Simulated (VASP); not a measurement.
# MgO2 (Pa-3) in VASP: further runs, part 3 of 3

VASP 6.6.1.

### 5 Relaxation of cell and atoms, vdW-DF

INCAR

```
SYSTEM = MgO2
PREC     = Accurate       ! precision mode
ENCUT    = 600            ! plane-wave cutoff, eV
EDIFF    = 1E-6           ! SCF threshold, eV
ISMEAR   = -1             ! smearing method
SIGMA    = 0.05           ! smearing width, eV
LREAL    = .FALSE.        ! projectors in reciprocal space
LASPH    = .TRUE.         ! aspherical terms in the spheres
NELM     = 80             ! most SCF steps
ALGO     = Normal         ! electronic algorithm
ISIF     = 3              ! what is computed and relaxed
LWAVE    = .FALSE.        ! write WAVECAR
LCHARG   = .FALSE.        ! write CHGCAR
GGA      = RE             ! functional
LUSE_VDW = .TRUE.       
AGGAC    = 0.0          
IBRION   = 2              ! ionic algorithm
NSW      = 40             ! ionic steps
EDIFFG   = -0.01          ! ionic threshold
```

KPOINTS

```
Automatic mesh
0
G
  6 6 6
  0 0 0
```

POSCAR

```
MgO2
1.0
    4.8286124700      0.0000000000      0.0000000000
    0.0000000000      4.8286124700      0.0000000000
    0.0000000000      0.0000000000      4.8286124700
Mg O
4 8
Direct
    0.0000000000      0.0000000000      0.0000000000
    0.5000000000      0.0000000000      0.5000000000
    0.5000000000      0.5000000000      0.0000000000
    0.0000000000      0.5000000000      0.5000000000
    0.5894244400      0.9105755600      0.0894244400
    0.9105755600      0.0894244400      0.5894244400
    0.0894244400      0.5894244400      0.9105755600
    0.4105755600      0.4105755600      0.4105755600
    0.5894244400      0.5894244400      0.5894244400
    0.9105755600      0.4105755600      0.0894244400
    0.0894244400      0.9105755600      0.4105755600
    0.4105755600      0.0894244400      0.9105755600
```

Command:

```
$ cat potpaw_PBE.64/Mg/POTCAR potpaw_PBE.64/O/POTCAR > POTCAR
$ mpirun -np 1 vasp_std > vasp.out
```

It took 6.6 min on 1 thread of Intel Xeon 6975P-C (Granite Rapids), shared host; peak memory 0.63 GiB.

It converged, with:

* Free energy: -44.9168 eV
* Relaxed volume: 9.97 Å³/atom
* Relaxed cell: a = 4.928 Å, b = 4.928 Å, c = 4.928 Å, α = 90.00°, β = 90.00°, γ = 90.00°
* Space group after relaxing (to 0.05 Å): Pa-3 (No. 205)
* Energy gained by relaxing: 17.9 meV/atom
* Ionic steps: 7
* Pressure after relaxing: 0.0 GPa
* Band gap on the k mesh: 3.70 eV, indirect (least direct gap 3.80 eV)

The path:
| step | energy change (eV) | largest force (eV/Å) | pressure (GPa) | volume (Å³) |
| --- | --- | --- | --- | --- |
| 1 | 0.0000 | 0.6382 | 9.52 | 112.58 |
| 2 | -0.0888 | 0.9260 | -3.47 | 121.91 |
| 3 | -0.1875 | 0.3706 | 1.52 | 117.76 |
| 4 | -0.2135 | 0.0434 | -0.33 | 120.08 |
| 5 | -0.2142 | 0.0146 | -0.11 | 119.77 |
| 6 | -0.2142 | 0.0110 | 0.02 | 119.63 |
| 7 | -0.2142 | 0.0011 | 0.00 | 119.68 |

Final structure:
```
Mg O
1.0
     4.92803    0.00000    0.00000
     0.00000    4.92803    0.00000
     0.00000    0.00000    4.92803
Mg O
4 8
Direct
  0.00000 0.00000 0.00000
  0.50000 0.00000 0.50000
  0.50000 0.50000 0.00000
  0.00000 0.50000 0.50000
  0.59012 0.90988 0.09012
  0.90988 0.09012 0.59012
  0.09012 0.59012 0.90988
  0.40988 0.40988 0.40988
  0.59012 0.59012 0.59012
  0.90988 0.40988 0.09012
  0.09012 0.90988 0.40988
  0.40988 0.09012 0.90988
```

Levels at points of the mesh, in eV from the valence-band top:
| k point | band 24 | band 25 | band 26 | band 27 | band 28 | band 29 | band 30 | band 31 | band 32 | band 33 |
| --- | --- | --- | --- | --- | --- | --- | --- | --- | --- | --- |
| (0.00, 0.00, 0.00) | -0.42 | -0.42 | -0.42 | 0.00 | 0.00 | 4.21 | 4.21 | 4.21 | 4.24 | 6.46 |
| (0.50, 0.00, 0.00) | -0.80 | -0.64 | -0.64 | -0.11 | -0.11 | 3.75 | 3.75 | 4.12 | 4.12 | 8.64 |
| (0.50, 0.50, 0.00) | -0.61 | -0.46 | -0.46 | -0.46 | -0.46 | 3.93 | 3.93 | 3.93 | 3.93 | 9.53 |
| (0.50, 0.50, 0.50) | -0.67 | -0.52 | -0.52 | -0.52 | -0.52 | 4.17 | 4.17 | 4.17 | 4.17 | 9.63 |

Caveat: the PAW data sets were made with another functional, which shifts forces and pressure a little. A k mesh can miss the band edges.

### 6 Relaxation of cell and atoms, optB88-vdW

INCAR

```
SYSTEM = MgO2
PREC = Accurate
ENCUT = 600
EDIFF = 1E-7
ISMEAR = -1
SIGMA = 0.05
LREAL = .False.
LASPH = .True.
NELM = 100
ALGO = Normal
ISIF = 3
LWAVE = .False.
LCHARG = .False.
GGA = BO
LUSE_VDW = .True.
AGGAC = 0.0
PARAM1 = 0.1833333333
PARAM2 = 0.22
IBRION = 2
NSW = 40
EDIFFG = -0.02
```

KPOINTS

```
regular mesh
0
Gamma
  6 6 6
  0 0 0
```

POSCAR is that of step 5.

Potentials or basis: VASP PAW PBE potentials, release 64 (Mg, O).

Command:

```
$ cat potpaw_PBE.64/Mg/POTCAR potpaw_PBE.64/O/POTCAR > POTCAR
$ mpirun -np 1 vasp_std > vasp.out
```

OUTCAR:

```text
SYSTEM = MgO2
   PREC = Accurate
   ENCUT = 600
   EDIFF = 1E-7
   ISMEAR = -1
   LREAL = .False.
   LASPH = .True.
   NELM = 100
   ISIF = 3
   GGA = BO
   IBRION = 2
   NSW = 40
   EDIFFG = -0.02

 ion  position               nearest neighbor table
   1  0.000  0.000  0.000-   5 2.07   6 2.07   7 2.07  10 2.07  11 2.07  12 2.07   2 3.41   3 3.41
                             4 3.41   2 3.41   4 3.41   3 3.41   4 3.41   4 3.41   2 3.41   3 3.41
   2  0.500  0.000  0.500-   5 2.07   6 2.07   8 2.07   9 2.07  11 2.07  12 2.07   1 3.41   3 3.41
                             4 3.41   1 3.41   3 3.41   3 3.41   4 3.41   3 3.41   1 3.41   4 3.41
   3  0.500  0.500  0.000-   5 2.07   7 2.07   8 2.07   9 2.07  10 2.07  12 2.07   1 3.41   2 3.41
                             4 3.41   2 3.41   4 3.41   1 3.41   2 3.41   2 3.41   1 3.41   4 3.41
   4  0.000  0.500  0.500-   6 2.07   7 2.07   8 2.07   9 2.07  10 2.07  11 2.07   1 3.41   2 3.41
                             3 3.41   1 3.41   3 3.41   1 3.41   2 3.41   1 3.41   2 3.41   3 3.41
   5  0.589  0.911  0.089-  12 1.50   2 2.07   3 2.07   1 2.07
   6  0.911  0.089  0.589-  11 1.50   2 2.07   4 2.07   1 2.07
   7  0.089  0.589  0.911-  10 1.50   3 2.07   4 2.07   1 2.07
   8  0.411  0.411  0.411-   9 1.50   3 2.07   4 2.07   2 2.07
   9  0.589  0.589  0.589-   8 1.50   3 2.07   4 2.07   2 2.07
  10  0.911  0.411  0.089-   7 1.50   3 2.07   4 2.07   1 2.07
  11  0.089  0.911  0.411-   6 1.50   2 2.07   4 2.07   1 2.07
  12  0.411  0.089  0.911-   5 1.50   2 2.07   3 2.07   1 2.07

  LATTYP: Found a simple cubic cell.
 ALAT       =     4.8286124700

  Lattice vectors:

 A1 = (   4.8286124700,   0.0000000000,   0.0000000000)
 A2 = (   0.0000000000,   4.8286124700,   0.0000000000)
 A3 = (   0.0000000000,   0.0000000000,   4.8286124700)

Analysis of symmetry for initial positions (statically):
=====================================================================
 Subroutine PRICEL returns:
 Original cell was already a primitive cell.

 Routine SETGRP: Setting up the symmetry group for a
 simple cubic supercell.

 Subroutine GETGRP returns: Found 24 space group operations
 (whereof  6 operations were pure point group operations)
 out of a pool of 48 trial point group operations.

The static configuration has the point symmetry S_6 .
 The point group associated with its full space group is T_h .

Analysis of symmetry for dynamics (positions and initial velocities):
=====================================================================
 Subroutine PRICEL returns:
 Original cell was already a primitive cell.

 Routine SETGRP: Setting up the symmetry group for a
 simple cubic supercell.

 Subroutine GETGRP returns: Found 24 space group operations
 (whereof  6 operations were pure point group operations)
 out of a pool of 48 trial point group operations.

The dynamic configuration has the point symmetry S_6 .
 The point group associated with its full space group is T_h .

 Subroutine INISYM returns: Found 24 space group operations
 (whereof  6 operations are pure point group operations),
 and found     1 'primitive' translations

----------------------------------------------------------------------------------------

                                     Primitive cell

  volume of cell :     112.5815

  direct lattice vectors                    reciprocal lattice vectors
     4.828612470  0.000000000  0.000000000     0.207098831  0.000000000  0.000000000
     0.000000000  4.828612470  0.000000000     0.000000000  0.207098831  0.000000000
     0.000000000  0.000000000  4.828612470     0.000000000  0.000000000  0.207098831

  length of vectors
     4.828612470  4.828612470  4.828612470     0.207098831  0.207098831  0.207098831
[... 49 lines left out ...]
     0.000000000  0.000000000  0.000000000

 Subroutine IBZKPT returns following result:
 ===========================================

 Found     24 irreducible k-points:

 Following reciprocal coordinates:
            Coordinates               Weight
  0.000000  0.000000  0.000000      1.000000
  0.166667  0.000000  0.000000      6.000000
  0.333333  0.000000  0.000000      6.000000
  0.500000  0.000000  0.000000      3.000000
  0.166667  0.166667  0.000000     12.000000
  0.333333  0.166667  0.000000     12.000000
[... 16 lines left out ...]
  0.500000  0.500000  0.333333      6.000000
  0.500000  0.500000  0.500000      1.000000
   k-points           NKPTS =     24   k-points in BZ     NKDIM =     24   number of bands    NBANDS=     35
   number of dos      NEDOS =    301   number of ions     NIONS =     12
   total plane-waves  NPLWV =  64000
   dimension x,y,z NGX =    40 NGY =   40 NGZ =   40
   dimension x,y,z NGXF=    80 NGYF=   80 NGZF=   80
   ions per type =               4   8
   NGX,Y,Z   is equivalent  to a cutoff of  13.77, 13.77, 13.77 a.u.
   NGXF,Y,Z  is equivalent  to a cutoff of  27.54, 27.54, 27.54 a.u.
 SYSTEM =  MgO2
   PREC   = accura    normal or accurate (medium, high low for compatibility)
   ISTART =      0    job   : 0-new  1-cont  2-samecut
   ICHARG =      2    charge: 1-file 2-atom 10-const
   ISPIN  =      1    spin polarized calculation?
   LNONCOLLINEAR =      F non collinear calculations
   LSORBIT =      F    spin-orbit coupling
   LASPH  =      T    aspherical Exc in radial PAW
   ENCUT  =  600.0 eV  44.10 Ry    6.64 a.u.   9.64  9.64  9.64*2*pi/ulx,y,z
   NELM   =    100;   NELMIN=  2; NELMDL= -5     # of ELM steps
   EDIFF  = 0.1E-06   stopping-criterion for ELM
   LREAL  =      F    real-space projection
   EDIFFG = -.2E-01   stopping-criterion for IOM
   NSW    =     40    number of steps for IOM
   IBRION =      2    ionic relax: 0-MD 1-quasi-New 2-CG
   NFREE  =      1    steps in history (QN), initial steepest desc. (CG)
   ISIF   =      3    stress and relaxation
   ISYM   =      2    0-nonsym 1-usesym 2-fastsym
   POTIM  = 0.5000    time-step for ionic-motion
   TEBEG  =    0.0;   TEEND  =   0.0 temperature during run
   PSTRESS=    0.0 pullay stress
   NELECT =      56.0000    total number of electrons
   NUPDOWN=      -1.0000    fix difference up-down
   EMIN   =  10.00;   EMAX   =-10.00  energy-range for DOS
   EFERMI =   0.00;   METHOD = LEGACY
   ISMEAR =    -1;   SIGMA  =   0.05  broadening in eV -4-tet -1-fermi 0-gaus
   EFERMI_NEDOS =   21; number of points for ismear=-14 and -15
   IALGO  =     38    algorithm
   IMIX   =      4    mixing-type and parameters
     AMIX     =   0.40;   BMIX     =  1.00
     AMIX_MAG =   1.60;   BMIX_MAG =  1.00
  volume/ion in A,a.u.               =       9.38        63.31
  Fermi-wavevector in a.u.,A,eV,Ry     =   1.297125  2.451211 22.892254  1.682533
  Thomas-Fermi vector in A             =   2.428537
   LORBIT       =      0    0 simple, 1 ext, 2 COOP (PROOUT), +10 PAW based schemes
   GGA     = BO    functional components
   LHFCALC =     F    Hartree Fock is set to
   AEXX    =    0.0000 exact exchange contribution
   IVDW_NL    =     1    kernel type
   BPARAM     = 6.3000
   IVDW    =     0    specifies the selected vdW correction
   LEPSILON=     F    determine dielectric tensor
   LRPA    =     F    only Hartree local field effects (RPA)
 conjugate gradient relaxation of ions
 non-spin polarized calculation
  energy-cutoff  :      600.00
  volume of cell :      112.58
 maximum number of plane-waves:      3840
 NGX is ok and might be reduce to    40
   NGX = 19   NGY = 19   NGZ = 19

--------------------------------------- Ionic step        1  -------------------------------------------

 number of electron      55.9999988 magnetization

 Free energy of the ion-electron system (eV)
  ---------------------------------------------------
  ext. energy  EPLUGINS =         0.00000000
  ---------------------------------------------------
  free energy    TOTEN  =       -49.08191594 eV

  energy without entropy =      -49.08191594  energy(sigma->0) =      -49.08191594

------------------------ aborting loop because EDIFF is reached ----------------------------------------

  FORCE on cell =-STRESS in cart. coord.  units (eV):
  Direction    XX          YY          ZZ          XY          YZ          ZX
  --------------------------------------------------------------------------------------
  -------------------------------------------------------------------------------------
  Total        2.2653144      2.2653144      2.2653144      0.0000000      0.0000000      0.0000000
  in kB       32.2382918     32.2382918     32.2382918      0.0000000      0.0000000      0.0000000
  external PRESSURE =      32.2382918 kB  Pullay stress =       0.0000000 kB
[... 131 lines left out ...]
--------------------------------------- Ionic step        4  -------------------------------------------

 number of electron      55.9999989 magnetization

 Free energy of the ion-electron system (eV)
  ---------------------------------------------------
  ext. energy  EPLUGINS =         0.00000000
  ---------------------------------------------------
  free energy    TOTEN  =       -49.11339551 eV

  energy without entropy =      -49.11339551  energy(sigma->0) =      -49.11339551

 E-fermi :   3.6376     XC(G=0): -10.8490

 val. band max:        2.4647197256   @ k =   0.0000   0.0000   0.0000
 cond. band min:       6.2601350322   @ k =   0.3333   0.1667   0.1667
 fundamental gap:      3.7954153066
 Fermi energy:         3.6376363313

 k-point     1 :       0.0000    0.0000    0.0000
  band No.  band energies     occupation
      1     -18.1809      2.00000
      2     -17.3687      2.00000
      3     -17.3687      2.00000
      4     -17.3687      2.00000
      5     -12.1593      2.00000
      6     -12.1593      2.00000
[... 944 lines left out ...]
  energy  without entropy=      -49.1133955096  energy(sigma->0) =      -49.11339551

Total vdW correction in eV:     13.2063442

 reached required accuracy - stopping structural energy minimisation
```

Run time: 4.5 min. Hardware: 1 thread of Intel Xeon 6975P-C (Granite Rapids), shared host; peak memory 0.63 GiB.

Results:

```
Free energy                            : -49.1134 eV
Relaxed volume                         : 9.56 Å³/atom
Relaxed cell                           : a = 4.858 Å, b = 4.858 Å, c = 4.858 Å, α = 90.00°, β = 90.00°, γ = 90.00°
Space group after relaxing (to 0.05 Å) : Pa-3 (No. 205)
Energy gained by relaxing              : 2.6 meV/atom
Ionic steps                            : 4
Pressure after relaxing                : -0.1 GPa
Band gap on the k mesh                 : 3.80 eV, indirect (least direct gap 3.91 eV)
```

Forces on the atoms (eV/Å):
```
Mg   0.000  0.000  0.000
Mg   0.000  0.000  0.000
Mg   0.000  0.000  0.000
Mg   0.000  0.000  0.000
O   -0.001  0.001 -0.001
O    0.001 -0.001 -0.001
O   -0.001 -0.001  0.001
O    0.001  0.001  0.001
O   -0.001 -0.001 -0.001
O    0.001  0.001 -0.001
O   -0.001  0.001  0.001
O    0.001 -0.001  0.001
```

The path:
```csv
step,energy change (eV),largest force (eV/Å),pressure (GPa),volume (Å³)
1,0.0000,0.4236,3.22,112.58
2,0.0090,0.5871,-2.11,115.69
3,-0.0293,0.0813,0.65,113.99
4,-0.0315,0.0022,-0.06,114.68
```

Final structure:
```yaml
crystal:
  lattice:
    - [4.85843, 0.00000, 0.00000]
    - [0.00000, 4.85843, 0.00000]
    - [0.00000, 0.00000, 4.85843]
  atoms:
    - { symbol: Mg, position: [0.00000, 0.00000, 0.00000] }
    - { symbol: Mg, position: [0.50000, 0.00000, 0.50000] }
    - { symbol: Mg, position: [0.50000, 0.50000, 0.00000] }
    - { symbol: Mg, position: [0.00000, 0.50000, 0.50000] }
    - { symbol: O, position: [0.59023, 0.90977, 0.09023] }
    - { symbol: O, position: [0.90977, 0.09023, 0.59023] }
    - { symbol: O, position: [0.09023, 0.59023, 0.90977] }
    - { symbol: O, position: [0.40977, 0.40977, 0.40977] }
    - { symbol: O, position: [0.59023, 0.59023, 0.59023] }
    - { symbol: O, position: [0.90977, 0.40977, 0.09023] }
    - { symbol: O, position: [0.09023, 0.90977, 0.40977] }
    - { symbol: O, position: [0.40977, 0.09023, 0.90977] }
```

Caveat: the PAW data sets were made with another functional, which shifts forces and pressure a little. A k mesh can miss the band edges.

### 7 For comparison

An earlier run on the cell as given: functional PBEsol; potentials or basis VASP PAW PBE potentials, release 64 (Mg, O); cutoff 520 eV; k mesh 6 × 6 × 6; occupations fermi-dirac, width 0.05 eV; no spin polarisation.

* Pressure: 0.3 GPa
* Largest force: 0.176 eV/Å
* Band gap on the k mesh: 3.85 eV, indirect (least direct gap 3.98 eV)

### 8 Overview

| task | level | cell | cutoff (eV) | ladder | gap on the mesh (eV) | pressure (GPa) | relaxed volume (Å³/atom) | largest force (eV/Å) |
| --- | --- | --- | --- | --- | --- | --- | --- | --- |
| relaxation of cell and atoms | vdW-DF2 | relaxed | 600 | - | 3.48 | 0.0 | 9.97 | - |
| relaxation of cell and atoms | optB86b-vdW | relaxed | 600 | - | 3.84 | -0.1 | 9.53 | 0.01 |
| relaxation of cell and atoms | BEEF-vdW | relaxed | 600 | - | 3.89 | 0.0 | 9.83 | - |
| relaxation of cell and atoms | vdW-DF | relaxed | 600 | - | 3.70 | 0.0 | 9.97 | - |
| relaxation of cell and atoms | optB88-vdW | relaxed | 600 | - | 3.80 | -0.1 | 9.56 | - |
| single point | PBEsol | as given | 520 | free | 3.85 | 0.3 | - | 0.18 |

Alike in all rows: potentials or basis VASP PAW PBE potentials, release 64 (Mg, O); no spin polarisation; k mesh 6 × 6 × 6; smearing fermi-dirac 0.05 eV.

Caveats: the PAW data sets were made with another functional, which shifts forces and pressure a little.

Total energies depend on the potentials used, so only differences within one code and one set of settings carry meaning.
